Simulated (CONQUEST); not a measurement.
The system is Sn.

```
Sn
1.0
     4.57264    0.00000    0.00000
     0.00000    4.57264    0.00000
     0.00000    0.00000    6.46669
Sn
4
Direct
  0.00000 0.50000 0.25000
  0.50000 0.00000 0.75000
  0.00000 0.00000 0.50000
  0.50000 0.50000 0.00000
```

This isn't the form of Sn at room conditions, which is tetragonal (white tin).

* Program: CONQUEST 1.3
* Task: single point
* Functional: PBE
* Potentials or basis: PseudoDojo NC PBE, SZP, grid cutoff 120 Ha
* k mesh: 6 × 6 × 4
* Occupations: fermi-dirac, width 0.05 eV
* Spin: no spin polarisation

On this cell: pressure 5.8 GPa; largest force zero by symmetry; band gap on the k mesh none (metal or under the smearing width).

The same run follows on a disturbed copy (atoms moved at random, drawn with an rms of 0.05 Å):

```xyz
4
Lattice="4.5726 0.0000 0.0000 0.0000 4.5726 0.0000 0.0000 0.0000 6.4667" Properties=species:S:1:pos:R:3 pbc="T T T"
Sn    0.0812    2.2687    1.6501
Sn    2.3675    4.5550    4.8835
Sn    0.0084    4.5399    3.2452
Sn    2.2948    2.2536    0.0119
```

What changes?

The energy (extrapolated to zero smearing) moves by +13.9 meV/atom; pressure 5.9 GPa; largest force 0.707 eV/Å; band gap on the k mesh none (metal or under the smearing width).

Forces in eV/Å, atoms in the order of the input:
```
Sn  -0.674 -0.150 -0.128
Sn  -0.674 -0.150 -0.128
Sn   0.676  0.161  0.133
Sn   0.676  0.161  0.133
```

Caveats: the atomic basis is small; the basis of atomic orbitals isn't converged, which shifts pressures, moduli and gaps; the run breaks the cell's symmetry a little (some runs).

Cost: of two timed runs behind this (PBE single point), the shorter took 32 s of wall time and the longer 33 s, on one thread of Intel Xeon Platinum 8488C (Sapphire Rapids). Launch command: `Conquest`. The hosts were shared, so the times are rough.
